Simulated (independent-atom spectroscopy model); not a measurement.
# Ga₂FeS₄: electron backscattering and penetration

Material: Ga₂FeS₄, density 3.854 g/cm³ (from a cell in the Crystallography Open Database). Simulated by single-scattering Monte Carlo in a thick homogeneous target (6000 tracks per energy, so values carry statistical noise): Dirac partial-wave elastic cross sections of free atoms and continuous slowing down by the Joy-Luo formula, without straggling or secondary electrons. Tracks are followed down to 3 % of the beam energy or 100 eV, whichever is larger.

Beam tilt 45° from the normal.

```tsv
beam (keV)	backscatter coefficient	mean exit energy / beam energy	depth holding 99 % of tracks (nm)	median deposition depth (nm)	radius holding 90 % of exits (nm)
2	0.36	0.69	55	15	33
10	0.38	0.72	670	200	430
15	0.37	0.70	1300	390	880
```

Run: 0.84 s of CPU time on 1 thread of Intel(R) Xeon(R) Processor @ 2.60GHz (shared host), peak memory 0.87 GiB.
